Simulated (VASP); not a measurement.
# BP (P6_3mc) in VASP: further runs

One crystal, BP, is run at these levels: PBE; tasks: single point.

Everything below comes from runs of VASP 6.6.1. Logs are shortened: lines on timing, memory, paths and dates and some standing lists are left out, and cuts for length are marked.

## Step 1: The structure

It takes space group P6_3mc (No. 186, hexagonal). The conventional cell has a = 3.188 Å, b = 3.188 Å, c = 5.290 Å, α = 90.00°, β = 90.00°, γ = 120.00°. Around P (site symmetry 3m) lie 4 B at 1.96 to 1.98 Å. B (site symmetry 3m) has 4 P at 1.96 to 1.98 Å as nearest neighbours.

Measurements of this composition are mostly on another form, of space group No. 216.

## Step 2: Single point, PBE

INCAR

```
SYSTEM = BP
PREC     = Accurate       ! precision mode
ENCUT    = 800            ! plane-wave cutoff, eV
EDIFF    = 1E-6           ! SCF threshold, eV
ISMEAR   = 0              ! smearing method
SIGMA    = 0.05           ! smearing width, eV
LREAL    = Auto         
LASPH    = .TRUE.         ! aspherical terms in the spheres
NELM     = 100            ! most SCF steps
ALGO     = Normal         ! electronic algorithm
ISIF     = 2              ! what is computed and relaxed
LWAVE    = .FALSE.        ! write WAVECAR
LCHARG   = .FALSE.        ! write CHGCAR
GGA      = PE             ! functional
ADDGRID  = .FALSE.
```

KPOINTS

```
Automatic mesh
0
G
  5 5 3
  0 0 0
```

POSCAR

```
BP
1.0
    3.1883156361      0.0000000000      0.0000000000
   -1.5941578181      2.7611623362      0.0000000000
    0.0000000000      0.0000000000      5.2900735300
P B
2 2
Direct
    0.3333333333      0.6666666667      0.3745926600
    0.6666666667      0.3333333333      0.8745926600
    0.3333333333      0.6666666667      0.0004073400
    0.6666666667      0.3333333333      0.5004073400
```

Potentials or basis: VASP PAW PBE potentials, release 64 (P_h, B_h).

On the command line:

```bash
cat potpaw_PBE.64/P_h/POTCAR potpaw_PBE.64/B_h/POTCAR > POTCAR
mpirun -np 1 vasp_std > vasp.out
```

OUTCAR:

```text
SYSTEM = BP
   PREC = Accurate
   ENCUT = 800
   EDIFF = 1E-6
   ISMEAR = 0
   LREAL = Auto
   LASPH = .TRUE.
   NELM = 100
   ISIF = 2
   GGA = PE

 Found     10 irreducible k-points:

 Following reciprocal coordinates:
            Coordinates               Weight
  0.000000  0.000000  0.000000      1.000000
  0.200000  0.000000  0.000000      6.000000
  0.400000  0.000000  0.000000      6.000000
  0.200000  0.200000  0.000000      6.000000
  0.400000  0.200000  0.000000      6.000000
  0.000000  0.000000  0.333333      2.000000
   k-points           NKPTS =     10   k-points in BZ     NKDIM =     10   number of bands    NBANDS=     12
   number of dos      NEDOS =    301   number of ions     NIONS =      4
   total plane-waves  NPLWV =  45000
   dimension x,y,z NGX =    30 NGY =   30 NGZ =   50
   dimension x,y,z NGXF=    60 NGYF=   60 NGZF=  100
   ions per type =               2   2
   NGX,Y,Z   is equivalent  to a cutoff of  15.64, 15.64, 15.71 a.u.
   NGXF,Y,Z  is equivalent  to a cutoff of  31.29, 31.29, 31.43 a.u.
 SYSTEM =  BP
   PREC   = accura    normal or accurate (medium, high low for compatibility)
   ISTART =      0    job   : 0-new  1-cont  2-samecut
   ICHARG =      2    charge: 1-file 2-atom 10-const
   ISPIN  =      1    spin polarized calculation?
   LNONCOLLINEAR =      F non collinear calculations
   LSORBIT =      F    spin-orbit coupling
   LASPH  =      T    aspherical Exc in radial PAW
   ENCUT  =  800.0 eV  58.80 Ry    7.67 a.u.   7.35  7.35 12.20*2*pi/ulx,y,z
   NELM   =    100;   NELMIN=  2; NELMDL= -5     # of ELM steps
   EDIFF  = 0.1E-05   stopping-criterion for ELM
   LREAL  =      T    real-space projection
   EDIFFG = 0.1E-04   stopping-criterion for IOM
   NSW    =      0    number of steps for IOM
   IBRION =     -1    ionic relax: 0-MD 1-quasi-New 2-CG
   NFREE  =      0    steps in history (QN), initial steepest desc. (CG)
   ISIF   =      2    stress and relaxation
   ISYM   =      2    0-nonsym 1-usesym 2-fastsym
   POTIM  = 0.5000    time-step for ionic-motion
   TEBEG  =    0.0;   TEEND  =   0.0 temperature during run
   PSTRESS=    0.0 pullay stress
   NELECT =      16.0000    total number of electrons
   NUPDOWN=      -1.0000    fix difference up-down
   EMIN   =  10.00;   EMAX   =-10.00  energy-range for DOS
   EFERMI =   0.00;   METHOD = LEGACY
   ISMEAR =     0;   SIGMA  =   0.05  broadening in eV -4-tet -1-fermi 0-gaus
   EFERMI_NEDOS =   21; number of points for ismear=-14 and -15
   IALGO  =     38    algorithm
   IMIX   =      4    mixing-type and parameters
     AMIX     =   0.40;   BMIX     =  1.00
     AMIX_MAG =   1.60;   BMIX_MAG =  1.00
  volume/ion in A,a.u.               =      11.64        78.57
  Fermi-wavevector in a.u.,A,eV,Ry     =   1.146594  2.166749 17.887292  1.314679
  Thomas-Fermi vector in A             =   2.283278
   LORBIT       =      0    0 simple, 1 ext, 2 COOP (PROOUT), +10 PAW based schemes
   GGA     = PE    functional components
   LHFCALC =     F    Hartree Fock is set to
   AEXX    =    0.0000 exact exchange contribution
   IVDW    =     0    specifies the selected vdW correction
   LEPSILON=     F    determine dielectric tensor
   LRPA    =     F    only Hartree local field effects (RPA)
 non-spin polarized calculation
 Gauss-broadening in eV      SIGMA  =   0.05
  energy-cutoff  :      800.00
  volume of cell :       46.57
 maximum number of plane-waves:      2419
 NGX is ok and might be reduce to    30
   NGX = 15   NGY = 15   NGZ = 25

 number of electron      16.0000000 magnetization

 Free energy of the ion-electron system (eV)
  ---------------------------------------------------
  ext. energy  EPLUGINS =         0.00000000
  ---------------------------------------------------
  free energy    TOTEN  =       -25.75032348 eV

  energy without entropy =      -25.75032348  energy(sigma->0) =      -25.75032348

 E-fermi :   9.0938     XC(G=0): -11.0390

 val. band max:        8.8042495566   @ k =   0.0000   0.0000   0.0000
 cond. band min:      10.1328959723   @ k =   0.4000   0.0000   0.0000
 fundamental gap:      1.3286464157
 Fermi energy:         9.0937731257

 k-point     1 :       0.0000    0.0000    0.0000
  band No.  band energies     occupation
      1      -7.0085      2.00000
      2      -3.7697      2.00000
      3      -0.5745      2.00000
      4       6.6838      2.00000
      5       6.6838      2.00000
      6       8.3641      2.00000
      7       8.8042      2.00000
      8       8.8042      2.00000
      9      11.5498      0.00000
     10      11.5498      0.00000
     11      12.0041      0.00000
     12      12.0189      0.00000

 k-point     2 :       0.2000    0.0000    0.0000
  band No.  band energies     occupation
      1      -6.3652      2.00000
      2      -3.1808      2.00000
      3      -0.0459      2.00000
      4       3.7470      2.00000
      5       5.6473      2.00000
      6       6.2090      2.00000
      7       7.4166      2.00000
      8       7.8688      2.00000
      9      10.9606      0.00000
     10      12.6437      0.00000
     11      12.8950      0.00000
     12      14.1189      0.00000

 k-point     3 :       0.4000    0.0000    0.0000
  band No.  band energies     occupation
      1      -4.5828      2.00000
      2      -2.0580      2.00000
      3       0.0308      2.00000
      4       1.9146      2.00000
      5       2.5535      2.00000
      6       4.5911      2.00000
      7       5.2139      2.00000
      8       6.8684      2.00000
      9      10.1329      0.00000
     10      12.6692      0.00000
     11      13.3211      0.00000
     12      13.6304      0.00000

 k-point     4 :       0.2000    0.2000    0.0000
  band No.  band energies     occupation
      1      -5.1295      2.00000
      2      -2.1854      2.00000
      3       0.5211      2.00000
      4       2.1608      2.00000
      5       3.2058      2.00000
      6       4.0583      2.00000
      7       5.8493      2.00000
      8       6.0849      2.00000
      9      11.4729      0.00000
     10      13.1921      0.00000
     11      13.8624      0.00000
     12      14.2756      0.00000

 k-point     5 :       0.4000    0.2000    0.0000
  band No.  band energies     occupation
      1      -3.3973      2.00000
      2      -2.2770      2.00000
      3       0.6147      2.00000
      4       1.7166      2.00000
      5       2.1077      2.00000
      6       3.1536      2.00000
      7       4.3932      2.00000
      8       4.8783      2.00000
      9      10.4572      0.00000
     10      13.2296      0.00000
     11      15.1842      0.00000
     12      16.1787      0.00000

 k-point     6 :       0.0000    0.0000    0.3333
  band No.  band energies     occupation
      1      -6.5197      2.00000
      2      -5.1313      2.00000
      3       1.6806      2.00000
      4       5.5459      2.00000
      5       7.0673      2.00000
      6       7.0673      2.00000
      7       8.0580      2.00000
      8       8.0580      2.00000
      9      12.2643      0.00000
     10      12.2922      0.00000
     11      12.2922      0.00000
     12      12.6387      0.00000

 [... further k-points ...]

------------------------ aborting loop because EDIFF is reached ----------------------------------------

  FORCE on cell =-STRESS in cart. coord.  units (eV):
  Direction    XX          YY          ZZ          XY          YZ          ZX
  --------------------------------------------------------------------------------------
  -------------------------------------------------------------------------------------
  Total        0.5733009      0.5733009      0.3074011     -0.0000000      0.0000000      0.0000000
  in kB       19.7232409     19.7232409     10.5755041     -0.0000000      0.0000000      0.0000000
  external PRESSURE =      16.6739953 kB  Pullay stress =       0.0000000 kB

 VOLUME and BASIS-vectors are now :
 -----------------------------------------------------------------------------
  energy-cutoff  :      800.00
  volume of cell :       46.57
      direct lattice vectors                 reciprocal lattice vectors
     3.188315636  0.000000000  0.000000000     0.313645233  0.181083160  0.000000000
    -1.594157818  2.761162336  0.000000000     0.000000000  0.362166319  0.000000000
     0.000000000  0.000000000  5.290073530     0.000000000  0.000000000  0.189033289

 POSITION                                       TOTAL-FORCE (eV/Angst)
 -----------------------------------------------------------------------------------
     -0.00000      1.84077      1.98162         0.000000     -0.000000      0.029786
      1.59416      0.92039      4.62666         0.000000      0.000000      0.029786
     -0.00000      1.84077      0.00215        -0.000000      0.000000     -0.029786
      1.59416      0.92039      2.64719         0.000000      0.000000     -0.029786
 -----------------------------------------------------------------------------------
    total drift:                               -0.000000     -0.000000      0.025962

  FREE ENERGIE OF THE ION-ELECTRON SYSTEM (eV)
  ---------------------------------------------------
  free  energy   TOTEN  =       -25.7503234846 eV

  energy  without entropy=      -25.7503234846  energy(sigma->0) =      -25.75032348
```

Wall time 24 s (1 thread of Intel Xeon Platinum 8375C at 2.90GHz (Ice Lake), shared host); peak memory 0.19 GiB.

The run converged, but some of its settings lie outside the range that counts as converged, so its numbers aren't taken as properties of the crystal.

What came out:

```yaml
Free_energy: -25.7503 eV
Largest_force: 0.030 eV/Å
Band_gap_on_the_k_mesh: 1.33 eV, indirect (least direct gap 2.75 eV)
```

Caveat: the k mesh is coarse (spacing up to 0.46 Å⁻¹), so the values aren't converged; the cutoff is under 1.25 times the usual one of these potentials, so pressure, stress and relaxed cells hold a basis-set (Pulay) error; an odd mesh through Γ misses points on the zone boundary, where band edges often lie.

## Step 3: Single point, PBE

Edit INCAR of step 2 so:

```diff
@@ -3,6 +3,6 @@
 ENCUT    = 800            ! plane-wave cutoff, eV
-EDIFF    = 1E-6           ! SCF threshold, eV
+EDIFF    = 0.01           ! SCF threshold, eV
 ISMEAR   = 0              ! smearing method
 SIGMA    = 0.05           ! smearing width, eV
-LREAL    = Auto         
+LREAL    = .FALSE.        ! projectors in reciprocal space
 LASPH    = .TRUE.         ! aspherical terms in the spheres
```

KPOINTS is that of step 2.

POSCAR is that of step 2.

Potentials or basis: VASP PAW PBE potentials, release 64 (P_h, B_h).

On the command line:

```bash
cat potpaw_PBE.64/P_h/POTCAR potpaw_PBE.64/B_h/POTCAR > POTCAR
mpirun -np 1 vasp_std > vasp.out
```

It took 18 s on 1 thread of Intel Xeon Platinum 8375C at 2.90GHz (Ice Lake), shared host; peak memory 0.19 GiB.

These settings aren't checked as converged: the numbers below hold their error.

Results:

| Property | Result |
| --- | --- |
| Free energy | -25.7483 eV |
| Largest force | 0.022 eV/Å |
| Band gap on the k mesh | 1.32 eV, indirect (least direct gap 2.74 eV) |

Caveat: the k mesh is coarse (spacing up to 0.46 Å⁻¹), so the values aren't converged; the cutoff is under 1.25 times the usual one of these potentials, so pressure, stress and relaxed cells hold a basis-set (Pulay) error; an odd mesh through Γ misses points on the zone boundary, where band edges often lie.

## Step 4: Single point, PBE

Edit INCAR of step 3 so:

```diff
@@ -3,3 +3,3 @@
 ENCUT    = 800            ! plane-wave cutoff, eV
-EDIFF    = 0.01           ! SCF threshold, eV
+EDIFF    = 0.001          ! SCF threshold, eV
 ISMEAR   = 0              ! smearing method
```

KPOINTS is that of step 3.

POSCAR is that of step 3.

On the command line:

```bash
cat potpaw_PBE.64/P_h/POTCAR potpaw_PBE.64/B_h/POTCAR > POTCAR
mpirun -np 1 vasp_std > vasp.out
```

Wall time 15 s (1 thread of Intel Xeon Platinum 8375C at 2.90GHz (Ice Lake), shared host); peak memory 0.19 GiB.

These settings aren't checked as converged: the numbers below hold their error.

What came out:

```
Free energy            : -25.7483 eV
Largest force          : 0.023 eV/Å
Band gap on the k mesh : 1.32 eV, indirect (least direct gap 2.74 eV)
```

Caveat: the k mesh is coarse (spacing up to 0.46 Å⁻¹), so the values aren't converged; the cutoff is under 1.25 times the usual one of these potentials, so pressure, stress and relaxed cells hold a basis-set (Pulay) error; an odd mesh through Γ misses points on the zone boundary, where band edges often lie.

## Step 5: Single point, PBE

Edit INCAR of step 4 so:

```diff
@@ -3,3 +3,3 @@
 ENCUT    = 800            ! plane-wave cutoff, eV
-EDIFF    = 0.001          ! SCF threshold, eV
+EDIFF    = 1E-4           ! SCF threshold, eV
 ISMEAR   = 0              ! smearing method
```

KPOINTS is that of step 4.

POSCAR is that of step 4.

On the command line:

```bash
cat potpaw_PBE.64/P_h/POTCAR potpaw_PBE.64/B_h/POTCAR > POTCAR
mpirun -np 1 vasp_std > vasp.out
```

It took 19 s on 1 thread of Intel Xeon Platinum 8375C at 2.90GHz (Ice Lake), shared host; peak memory 0.19 GiB.

These settings aren't checked as converged: the numbers below hold their error.

What came out:

| Property | Result |
| --- | --- |
| Free energy | -25.7486 eV |
| Largest force | 0.024 eV/Å |
| Band gap on the k mesh | 1.33 eV, indirect (least direct gap 2.75 eV) |

Caveat: the k mesh is coarse (spacing up to 0.46 Å⁻¹), so the values aren't converged; the cutoff is under 1.25 times the usual one of these potentials, so pressure, stress and relaxed cells hold a basis-set (Pulay) error; an odd mesh through Γ misses points on the zone boundary, where band edges often lie.
